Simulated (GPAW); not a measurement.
CdSe (Cadmoselite):

```xyz
4
Lattice="4.3000 0.0000 0.0000 -2.1500 3.7239 0.0000 0.0000 0.0000 7.0200" Properties=species:S:1:pos:R:3 pbc="T T T"
Cd    2.1500    1.2413    3.5100
Cd    0.0000    2.4826    0.0000
Se    2.1500    1.2413    6.2127
Se    0.0000    2.4826    2.7027
```

```yaml
Program: GPAW 26.7.0
Task: relaxation of cell and atoms
Functional: SCAN
Potentials_or_basis: GPAW PAW data sets (gpaw-data 1.2.1)
Cutoff: 600 eV
Basis: pw
k_mesh: 5 × 5 × 3
Occupations: fermi-dirac, width 0.05 eV
Spin: no spin polarisation
```

At the start: pressure 1.0 GPa; volume 28.10 Å³/atom.

Question: How do energy, volume and symmetry change on relaxing?

Answer: Over 12 steps the energy falls by 6.1 meV/atom and the volume is 28.56 Å³/atom (+1.6 %); space group P6_3mc (No. 186, to 0.05 Å).

Step by step:
```
step  energy change (eV)  largest force (eV/Å)  pressure (GPa)  volume (Å³)
   1              0.0000                0.2770            0.97       112.41
   2             -0.0061                0.2411            0.84       112.61
   3             -0.0235                0.0150            0.13       113.91
   4             -0.0236                0.0060            0.14       113.90
   5             -0.0238                0.0175            0.11       113.95
   6             -0.0240                0.0269            0.03       114.14
   7             -0.0242                0.0251           -0.05       114.31
   8             -0.0242                0.0189           -0.09       114.39
   9             -0.0243                0.0124           -0.11       114.42
  10             -0.0244                0.0112           -0.11       114.42
  11             -0.0244                0.0197           -0.08       114.36
  12             -0.0245                0.0198           -0.03       114.24
```

Final structure:
```xyz
4
Lattice="4.3232 0.0000 0.0000 -2.1616 3.7440 0.0000 0.0000 0.0000 7.0579" Properties=species:S:1:pos:R:3 pbc="T T T"
Cd    2.1616    1.2480    3.5705
Cd    0.0000    2.4960    0.0415
Se    2.1616    1.2480    6.2184
Se    0.0000    2.4960    2.6894
```

Caveat: the real-space grid changes only in steps as the cell moves; the PAW data sets were made with another functional, which shifts forces and pressure a little.

Run time: the SCAN cell relaxation behind this (4 atoms in its input) took 10 min (wall time) on one thread of Intel Xeon 6975P-C (Granite Rapids). The host was shared with other jobs, which can slow a run.
